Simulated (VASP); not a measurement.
A run of VASP 6.6.1:

INCAR

```
SYSTEM = Sr3SnO
PREC = Accurate
ENCUT = 680
EDIFF = 1E-6
ISMEAR = -1
SIGMA = 0.05
LREAL = .FALSE.
LASPH = .TRUE.
NELM = 100
ALGO = Normal
ISIF = 3
LWAVE = .FALSE.
LCHARG = .FALSE.
GGA = PE
IBRION = 2
NSW = 60
EDIFFG = -0.01
```

KPOINTS

```
Automatic mesh
0
G
  5 5 5
  0 0 0
```

POSCAR

```
Sr3SnO
1.0
    5.1200000000      0.0000000000      0.0000000000
    0.0000000000      5.1200000000      0.0000000000
    0.0000000000      0.0000000000      5.1200000000
Sn Sr O
1 3 1
Direct
    0.0000000000      0.0000000000      0.0000000000
    0.5000000000      0.5000000000      0.0000000000
    0.5000000000      0.0000000000      0.5000000000
    0.0000000000      0.5000000000      0.5000000000
    0.5000000000      0.5000000000      0.5000000000
```

Potentials or basis: VASP PAW PBE potentials, release 64 (Sn_d_GW, Sr_sv_GW, O_GW).

Run with:

```sh
$ cat potpaw_PBE.64/Sn_d_GW/POTCAR potpaw_PBE.64/Sr_sv_GW/POTCAR potpaw_PBE.64/O_GW/POTCAR > POTCAR
$ mpirun -np 1 vasp_std > vasp.out
```

Hardware: 1 thread of Intel(R) Xeon(R) Platinum 8259CL CPU @ 2.50GHz (Skylake/Cascade Lake) (shared host).

How long does it take, and how much memory?

Wall time 4.7 min on 1 thread of Intel(R) Xeon(R) Platinum 8259CL CPU @ 2.50GHz (Skylake/Cascade Lake), on a shared host, peak memory 0.4 GiB. Counts: scf iterations 49, k points 10, ion steps 3.
